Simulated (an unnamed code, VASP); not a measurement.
TlCl: VASP beside the unnamed code

File INCAR:

```
SYSTEM = TlCl
PREC = Accurate
ENCUT = 520
EDIFF = 1E-6
ISMEAR = -1
SIGMA = 0.05
LREAL = .False.
LASPH = .True.
NELM = 100
ALGO = Normal
ISIF = 2
LWAVE = .False.
LCHARG = .False.
GGA = PS
NBANDS = 17
```

Contents of KPOINTS:

```
regular mesh
0
Gamma
  7 7 7
  0 0 0
```

POSCAR

```
TlCl
1.0
    0.0000000000      3.2195507644      3.2195507644
    3.2195507644      0.0000000000      3.2195507644
    3.2195507644      3.2195507644      0.0000000000
Tl Cl
1 1
Direct
    0.0000000000      0.0000000000      0.0000000000
    0.5000000000      0.5000000000      0.5000000000
```

The input KPOINTS_OPT:

```
path GXWKGLUWLK,UX
20
line-mode
reciprocal
 0.0000000000  0.0000000000  0.0000000000  G
 0.5000000000  0.0000000000  0.5000000000  X

 0.5000000000  0.0000000000  0.5000000000  X
 0.5000000000  0.2500000000  0.7500000000  W

 0.5000000000  0.2500000000  0.7500000000  W
 0.3750000000  0.3750000000  0.7500000000  K

 0.3750000000  0.3750000000  0.7500000000  K
 0.0000000000  0.0000000000  0.0000000000  G

 0.0000000000  0.0000000000  0.0000000000  G
 0.5000000000  0.5000000000  0.5000000000  L

 0.5000000000  0.5000000000  0.5000000000  L
 0.6250000000  0.2500000000  0.6250000000  U

 0.6250000000  0.2500000000  0.6250000000  U
 0.5000000000  0.2500000000  0.7500000000  W

 0.5000000000  0.2500000000  0.7500000000  W
 0.5000000000  0.5000000000  0.5000000000  L

 0.5000000000  0.5000000000  0.5000000000  L
 0.3750000000  0.3750000000  0.7500000000  K

 0.6250000000  0.2500000000  0.6250000000  U
 0.5000000000  0.0000000000  0.5000000000  X
```

File input.yaml:

```yaml
crystal:
  lattice:
    - [0.0, 3.2195507644, 3.2195507644]
    - [3.2195507644, 0.0, 3.2195507644]
    - [3.2195507644, 3.2195507644, 0.0]
  atoms:
    - { symbol: Tl, position: [0.0, 0.0, 0.0] }
    - { symbol: Cl, position: [0.5, 0.5, 0.5] }
hamiltonian:
  xc: pbesol
  pseudopotentials: { kind: paw }
kpoints:
  mp_grid: { grid: [7, 7, 7] }
  band_path:
    path:
      - [[0.0, 0.0, 0.0], [0.5, 0.0, 0.5], [0.5, 0.25, 0.75], [0.375, 0.375, 0.75], [0.0, 0.0, 0.0], [0.5, 0.5, 0.5], [0.625, 0.25, 0.625], [0.5, 0.25, 0.75], [0.5, 0.5, 0.5], [0.375, 0.375, 0.75]]
      - [[0.625, 0.25, 0.625], [0.5, 0.0, 0.5]]
    npoints: 14
scf:
  occupations: { method: fermi_dirac, width: 0.05 }
  n_extra_bands: 6
output:
  forces: true
  stress: true
  eigenvalues: true
  fatbands: false
  write_density: true
  write_potential: true
  elf: true
  volumetric_format: npy
```

The cell comes from a database or a generator and needn't be the stable form of this composition.

Alike in both runs: task band structure; functional PBEsol; k mesh 7 × 7 × 7; occupations fermi-dirac, width 0.05 eV; no spin polarisation.

|  | VASP | unnamed code |
| --- | --- | --- |
| version | VASP 6.6.1 | unnamed code |
| potentials or method | VASP PAW PBE potentials, release 64 (Tl_d, Cl) | unnamed-code PAW |
| plane-wave cutoff (eV) | 520 | 420 |
| valence electrons in the cell | 20 | 20 |

VASP gave:

```
gap on the k mesh at the Fermi level (eV) : 2.59
least direct gap on the mesh (eV)         : 2.59
gap along the band path (eV)              : 2.29
pressure (GPa)                            : -1.1
```

Problem. Estimate the unnamed code's values.

Solution. gap on the k mesh at the Fermi level (eV): 2.59; least direct gap on the mesh (eV): 2.59; gap along the band path (eV): 2.28; pressure (GPa): -1.0.

With one functional, cell and mesh, what is left measures potentials, basis and numerics.

Caveats: spin-orbit coupling is left out, which moves the levels of the heavy elements; the PAW data sets were made with another functional, which shifts forces and pressure a little (VASP); the PAW data sets come from PBE, with cores solved anew for the run's functional, which leaves a small shift of forces and pressure (unnamed code).

Run times:

- unnamed code: 2.5 s of wall time on 2 threads of an Arm Neoverse V1, started by `dft run input.yaml --threads 2 --pin off --max-ram 5632MiB --backend cpu --events-out ev --progress --plain --runs-dir out`.

Each run was timed once on a shared host, so it is rough. A time includes anything else that the run computed. The unnamed code was a development build. These times show the scale of the cost.
